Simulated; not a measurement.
# CoTe2 (Mattagamite) (Pnnm): a series of runs

The runs below take CoTe2 (Mattagamite) through single point, with PBE.

Everything below comes from runs of the program. Logs are shortened: lines on timing, memory, paths and dates and some standing lists are left out, and cuts for length are marked.

## Step 1: The crystal as given

It takes space group Pnnm (No. 58, orthorhombic). The conventional cell has a = 5.301 Å, b = 6.298 Å, c = 3.882 Å, α = 90.00°, β = 90.00°, γ = 90.00°. Te (site symmetry m) is surrounded by 3 Co at 2.55 to 2.60 Å and 1 Te at 2.92 Å. Co (site symmetry 2/m) has 6 Te at 2.55 to 2.60 Å as nearest neighbours.

## Step 2: Single point, PBE, collinear spin, ferromagnetic start

The input, input.yaml:

```yaml
crystal:
  lattice:
    - [5.301, 0.0, 0.0]
    - [0.0, 6.298, 0.0]
    - [0.0, 0.0, 3.882]
  atoms:
    - { symbol: Te, position: [0.72, 0.14, 0.5] }
    - { symbol: Te, position: [0.78, 0.64, 0.0] }
    - { symbol: Te, position: [0.28, 0.86, 0.5] }
    - { symbol: Te, position: [0.22, 0.36, 0.0] }
    - { symbol: Co, position: [0.5, 0.5, 0.5], spin: 2.0 }
    - { symbol: Co, position: [0.0, 0.0, 0.0], spin: 2.0 }
hamiltonian:
  xc: pbe
  pseudopotentials: { kind: paw }
magnetization:
  spin_polarized: true
kpoints:
  mp_grid: { grid: [5, 4, 7] }
scf:
  occupations: { method: gaussian, width: 0.013 }
output:
  forces: true
  stress: true
  eigenvalues: true
```

Potentials or basis: built-in PAW.

Command:

```
$ dft run input.yaml --threads 2 --pin off --max-ram 5632MiB --backend cpu --events-out ev --progress --plain --runs-dir out
```

Standard output:

```text
Warning: RAYON_NUM_THREADS=2 ignored (pool sized by the plan → 2); use --threads N
Engine: dft, x86_64-unknown-linux-gnu
Pseudopotentials: kind: paw
Pseudopotential: Te, paw, valence charge 16, recommended cutoff 420 eV (normal), Te.paw
Pseudopotential: Co, paw, valence charge 17, recommended cutoff 420 eV (normal), Co.paw
Functional definition: PBE
  parameter kappa = 0.804
  parameter beta = 0.06672455060314922
  exchange = pbe_x(kappa = kappa, mu = beta*pi^2/3)
  correlation = pbe_c(beta = beta)
Crystal: 6 atoms, lattice volume = 129.603 Å³
Basis set: ecut = 420 eV, 2557 PW (Γ), exchange–correlation on 72×90×54 points (8 copies of the dense FFT grid, shifted against one another)
Bands: 62, of which v1, the nominal top of the filled ones, is band 49 counted from 1 (48 counted from 0)
Symmetry: 8 space group operations
Space group: Pnnm (ITA 58), of the structure as read, at distance tolerance 5.1e-5 Å
Magnetic group: BNS 58.393 (UNI 491), of the structure as read, at distance tolerance 5.1e-5 Å
k-points: 36 of 140
Non-local potential: Te, projectors of the file, l = 0: 2, l = 1: 2, l = 2: 2, l = 3: 2
Non-local potential: Co, projectors of the file, l = 0: 3, l = 1: 2, l = 2: 3, l = 3: 1
PAW form: soft (Blöchl's): semilocal exchange-correlation on the pseudo side does not see the compensation charge
PAW one-centre angular grid: Te, 590 points (default); XC on 64 Gauss nodes
PAW one-centre angular grid: Co, 590 points (default); XC on 64 Gauss nodes
Initial density: superposition of atomic densities (chi_scale 0.1, normalization cell)
Starting moments: Σ|m| = 4 μB on 2 of 6 sites
Initial wavefunctions: pseudopotential atomic-orbital guess
Functional: x = pbe(κ = 0.804, μ = 0.2195149727645171), c = pbe(β = 0.06672455060314922)
SCF iter   1: F=—  HF=-38169.675207 eV  |F-HF|=—  |Δ(HF+E_count)|=         —  Δρ=6.87e-2 (↑4.23e-2 ↓6.87e-2)  dr2=3.74e0  dr2_m=3.31e0  M=1.787 μB ∫|m|=2.092 μB  β_m=0.30  ethr=3.10e-3  ⟨swp⟩=6.9  Hψ=17401  notcnv=0  defer=46
Mixer restart at iter 1: flushing history
preconditioner: auto → Resta (q_TF=auto, 2.604 Å⁻¹)  ε∞=6.9  [insulator: Δε(μ)=0.031 eV  Ē_g=8.716 eV  σ=0.013 eV  W_gap=0.63  n_scr=42 (ndim 8)  ℏωp=21.1 eV  f_vac=0.000  D(μ)=2.53/eV (n_scr^D=10)  ε∞_Penn≈6.9]
spin=Collinear: Resta preconditioning applied to the charge; magnetization (m = ρ↑ − ρ↓) channel mixes plain (no charge-response kernel on spin).
SCF iter   2: F=—  HF=-38171.538843 eV  |F-HF|=—  |Δ(HF+E_count)|=    1.86e0  Δρ=4.86e-2 (↑3.55e-2 ↓4.86e-2)  dr2=2.21e0  dr2_m=1.87e0  M=1.761 μB ∫|m|=2.025 μB  β_m=0.65  ethr=3.10e-3  ⟨swp⟩=2.0  Hψ=5720  notcnv=0  defer=523
SCF iter   3: F=—  HF=-38173.276368 eV  |F-HF|=—  |Δ(HF+E_count)|=         —  Δρ=2.76e-2 (↑5.19e-3 ↓2.76e-2)  dr2=1.29e0  dr2_m=1.57e-1  M=1.339 μB ∫|m|=1.545 μB  β_m=0.65  ethr=2.25e-3  ⟨swp⟩=2.8  Hψ=6477  notcnv=0  defer=526
Mixer restart at iter 3: flushing history
SCF iter   4: F=—  HF=-38173.268486 eV  |F-HF|=—  |Δ(HF+E_count)|=   7.88e-3  Δρ=3.09e-2 (↑3.09e-2 ↓2.48e-2)  dr2=2.20e0  dr2_m=1.16e-2  M=1.438 μB ∫|m|=1.623 μB  β_m=0.40  ethr=1.32e-3  ⟨swp⟩=3.1  Hψ=9560  notcnv=0  defer=511
SCF iter   5: F=—  HF=-38173.088544 eV  |F-HF|=—  |Δ(HF+E_count)|=   1.80e-1  Δρ=9.20e-3 (↑9.20e-3 ↓2.86e-3)  dr2=7.72e-2  dr2_m=1.51e-2  M=1.405 μB ∫|m|=1.593 μB  β_m=0.73  ethr=1.32e-3  ⟨swp⟩=2.0  Hψ=6415  notcnv=0  defer=520
SCF iter   6: F=—  HF=-38173.102867 eV  |F-HF|=—  |Δ(HF+E_count)|=   1.43e-2  Δρ=2.90e-3 (↑2.90e-3 ↓2.21e-3)  dr2=2.44e-2  dr2_m=1.57e-4  M=1.410 μB ∫|m|=1.587 μB  β_m=0.87  ethr=7.88e-5  ⟨swp⟩=2.0  Hψ=8405  notcnv=0  defer=520
SCF iter   7: F=—  HF=-38173.103576 eV  |F-HF|=—  |Δ(HF+E_count)|=   7.09e-4  Δρ=2.72e-4 (↑2.72e-4 ↓2.17e-4)  dr2=1.57e-4  dr2_m=1.38e-6  M=1.406 μB ∫|m|=1.579 μB  β_m=0.92  ethr=2.49e-5  ⟨swp⟩=2.2  Hψ=5729  notcnv=0  defer=520
SCF iter   8: F=—  HF=-38173.103869 eV  |F-HF|=—  |Δ(HF+E_count)|=   2.92e-4  Δρ=5.29e-4 (↑1.23e-4 ↓5.29e-4)  dr2=3.78e-4  dr2_m=5.54e-5  M=1.400 μB ∫|m|=1.573 μB  β_m=0.92  ethr=1.60e-7  ⟨swp⟩=2.0  Hψ=8132  notcnv=0  defer=520
SCF iter   9: F=—  HF=-38173.103862 eV  |F-HF|=—  |Δ(HF+E_count)|=   6.59e-6  Δρ=1.35e-4 (↑1.35e-4 ↓3.88e-5)  dr2=1.41e-5  dr2_m=7.83e-6  M=1.397 μB ∫|m|=1.569 μB  β_m=0.96  ethr=1.60e-7  ⟨swp⟩=2.0  Hψ=6922  notcnv=0  defer=520
SCF iter  10: F=—  HF=-38173.103863 eV  |F-HF|=—  |Δ(HF+E_count)|=   1.38e-6  Δρ=7.74e-5 (↑7.18e-5 ↓7.74e-5)  dr2=2.39e-7  dr2_m=6.55e-6  M=1.395 μB ∫|m|=1.567 μB  β_m=0.98  ethr=1.43e-8  ⟨swp⟩=2.1  Hψ=5848  notcnv=0  defer=520
SCF iter  11: F=—  HF=-38173.103864 eV  |F-HF|=—  |Δ(HF+E_count)|=   5.28e-7  Δρ=1.02e-4 (↑1.30e-5 ↓1.02e-4)  dr2=8.63e-6  dr2_m=3.43e-6  M=1.392 μB ∫|m|=1.564 μB  β_m=0.98  ethr=2.44e-10  ⟨swp⟩=2.5  Hψ=8416  notcnv=0  defer=520
SCF iter  12: F=—  HF=-38173.103864 eV  |F-HF|=—  |Δ(HF+E_count)|=   1.18e-7  Δρ=1.67e-5 (↑1.67e-5 ↓9.29e-6)  dr2=5.96e-7  dr2_m=3.91e-8  M=1.387 μB ∫|m|=1.559 μB  β_m=0.99  ethr=2.44e-10  ⟨swp⟩=2.5  Hψ=8627  notcnv=0  defer=520
SCF iter  13: F=—  HF=-38173.103864 eV  |F-HF|=—  |Δ(HF+E_count)|=   1.95e-7  Δρ=5.29e-6 (↑5.29e-6 ↓4.36e-6)  dr2=8.88e-9  dr2_m=2.66e-8  M=1.389 μB ∫|m|=1.560 μB  β_m=0.99  ethr=2.44e-10  ⟨swp⟩=2.0  Hψ=7996  notcnv=0  defer=520
SCF iter  14: F=-38173.103864 eV  HF=-38173.103864 eV  |F-HF|=3.57e-10  |Δ(HF+E_count)|=   4.20e-9  Δρ=9.37e-7 (↑4.47e-7 ↓9.37e-7)  dr2=2.11e-9  dr2_m=1.39e-10  M=1.388 μB ∫|m|=1.560 μB  ethr=9.06e-12  ⟨swp⟩=9.3  Hψ=20430  notcnv=0
SCF 1 converged in 14 iterations: F = -38173.103864 eV  dr2 = 2.11e-9
SCF converged after 14 iterations
Magnetization: 1.3883 μB (49.6942 up, 48.3058 down)
Absolute magnetization: 1.5583 μB (∫|ρ↑−ρ↓|, with the PAW one-centre terms)
Spin contamination: 0.0437 ħ² per cell (⟨S²⟩ above its minimum at these occupations)
Per-site moments (μB) at R_I (Å): [(0.012838425313012831, 1.051723552000269), (0.012838425313013073, 1.0517235520002688), (0.012838425313012903, 1.0517235520002686), (0.012838425313013208, 1.051723552000269), (0.6535806039509704, 1.0517235520002686), (0.6535806039509707, 1.0517235520002688)]
Free energy (F): -38173.103864 eV
Harris-Foulkes:  -38173.103864 eV  (|F-HF|=3.57e-10)
Internal energy: -38173.103508 eV  (E = F + TS)
E sigma→0 (E₀):  -38173.103686 eV
Entropy (-TS):   -0.000356 eV (-0.059 meV/atom)
Fermi energy:    13.610573 eV
--- Per-component energies (eV) ---
  E_band       = -1450.064716
  E_kinetic    = 1635.260687
  E_local      = -11614.864717  (includes V_loc(G=0)·N_el)
  E_nonlocal   = -321.631814
  E_hartree    = 6095.589859
  E_xc         = -816.575081
  E_vxc        = -829.170571  (∫ρ·V_xc dr)
  E_paw        = -21687.844097  (= ΣΔE_a)
  E_vpaw       = -2510.840625  (= ΣTr[D̂ρ^β])
  E_aug_tail   = -0.000597  (compensation charges beyond the density's cutoff)
  E_ewald      = -11463.037749
  E_smearing   = -0.000356  (= −TS)
  E_closure    = -0.000000  (closes the sum)
  Σ components = -38173.103864   (vs F -38173.103864, Δ=0.00e0)
--- Forces (eV/Å), atoms counted from 1 ---
  atom   1  Te     0.32695488    -0.09632718     0.00000000
  atom   2  Te    -0.32695488    -0.09632718     0.00000000
  atom   3  Te    -0.32695488     0.09632718     0.00000000
  atom   4  Te     0.32695488     0.09632718     0.00000000
  atom   5  Co     0.00000000     0.00000000     0.00000000
  atom   6  Co     0.00000000    -0.00000000     0.00000000
  max |Σ_I F_I| component: 3.03e-28 eV/Å
--- Stress (GPa, compression-positive) ---
        2.189366       0.000000      -0.000000
        0.000000       1.997903      -0.000000
       -0.000000      -0.000000       1.946283
  P = ⅓ Tr σ = 2.0445 GPa (20.445 kbar)
--- Band table (eV; the first three rows and the last of 72) ---
  k-point 0 ↑: bands = ["-81.6972", "-81.6972", "-45.1117", "-45.1116", "-44.9788", "-44.9788", "-44.9384", "-44.9383", "-24.1677", "-24.1647", "-24.1138", "-24.1065", "-24.1014", "-24.0935", "-24.0894", "-24.0875", "-24.0872", "-24.0814", "-24.0758", "-24.0688", "-24.0171", "-24.0114", "-24.0108", "-24.0092", "-24.0053", "-24.0027", "-24.0022", "-24.0004", "-0.8730", "1.6190", "2.0623", "2.7259", "6.6280", "7.8259", "9.1817", "9.2040", "10.0902", "10.1414", "10.2116", "10.3176", "10.3250", "11.5014", "11.6337", "11.6746", "11.6856", "11.9002", "12.0247", "12.9077", "13.1246", "14.6618", "14.9785", "15.3899", "15.4551", "16.0939", "16.6189", "17.5558", "18.7234", "18.7515", "18.9317", "19.9874", "20.2871", "20.8677"]
  k-point 1 ↑: bands = ["-81.6972", "-81.6972", "-45.1117", "-45.1116", "-44.9788", "-44.9787", "-44.9385", "-44.9385", "-24.1673", "-24.1647", "-24.1135", "-24.1069", "-24.1013", "-24.0929", "-24.0894", "-24.0891", "-24.0866", "-24.0822", "-24.0749", "-24.0690", "-24.0158", "-24.0114", "-24.0100", "-24.0090", "-24.0042", "-24.0033", "-24.0014", "-24.0013", "-0.7138", "1.6164", "2.1615", "2.7753", "6.8107", "7.8096", "9.0604", "9.2499", "9.3927", "9.9725", "10.2385", "10.2984", "10.5438", "11.2890", "11.4911", "11.6032", "11.6710", "11.6787", "12.2036", "12.8068", "13.0259", "13.8320", "14.3949", "15.1990", "15.2429", "15.9300", "17.2642", "17.5561", "18.2021", "19.9219", "20.1801", "20.3166", "20.5015", "20.8896"]
  k-point 2 ↑: bands = ["-81.6972", "-81.6972", "-45.1116", "-45.1116", "-44.9788", "-44.9787", "-44.9388", "-44.9388", "-24.1664", "-24.1647", "-24.1126", "-24.1081", "-24.1006", "-24.0925", "-24.0913", "-24.0884", "-24.0869", "-24.0839", "-24.0731", "-24.0695", "-24.0129", "-24.0110", "-24.0087", "-24.0083", "-24.0045", "-24.0039", "-24.0016", "-23.9996", "-0.2598", "1.5009", "2.4208", "2.8747", "7.2651", "7.6110", "8.8533", "9.0553", "9.2010", "9.5322", "9.5908", "10.2098", "10.4810", "10.9862", "11.3573", "11.4191", "11.6418", "11.7566", "12.2486", "12.3854", "13.2148", "13.2366", "13.4387", "14.4461", "14.7052", "15.3446", "16.4400", "18.4387", "19.2047", "19.6574", "19.9628", "21.5151", "21.8195", "22.2961"]
  k-point 35 ↓: bands = ["-80.9209", "-80.9209", "-44.3588", "-44.3588", "-44.2068", "-44.2068", "-44.1896", "-44.1896", "-24.1554", "-24.1554", "-24.1064", "-24.1064", "-24.0876", "-24.0876", "-24.0802", "-24.0802", "-24.0765", "-24.0765", "-24.0649", "-24.0649", "-24.0082", "-24.0082", "-24.0034", "-24.0034", "-24.0017", "-24.0017", "-23.9976", "-23.9976", "1.2718", "1.2718", "2.1712", "2.1712", "6.9265", "6.9265", "7.6423", "7.6423", "10.3894", "10.3894", "10.8527", "10.8527", "11.2298", "11.2298", "11.8325", "11.8325", "12.3387", "12.3387", "12.4142", "12.4142", "14.0277", "14.0277", "14.4823", "14.4823", "15.1678", "15.1678", "17.6117", "17.6117", "18.2983", "18.2983", "19.9277", "19.9277", "20.8508", "20.8508"]
```

Wall time 14 s (2 threads of Intel Xeon 6975P-C (Granite Rapids), shared host); peak memory 0.79 GiB.

Results:

```
Free energy            : -38173.1039 eV
Pressure               : 2.0 GPa
Largest force          : 0.341 eV/Å
Band gap on the k mesh : none (metal or under the smearing width)
Net moment             : 1.39 μB per cell
Absolute moment        : 1.56 μB per cell
Site moments           : Te +0.01; Co +0.65 μB
```

Forces on the atoms (eV/Å):
```
Te   0.327 -0.096  0.000
Te  -0.327 -0.096  0.000
Te  -0.327  0.096  0.000
Te   0.327  0.096  0.000
Co   0.000  0.000  0.000
Co   0.000  0.000  0.000
```

The run has no spin-orbit coupling, so splittings on Te are missing.

(Continued in part 2 of 2.)
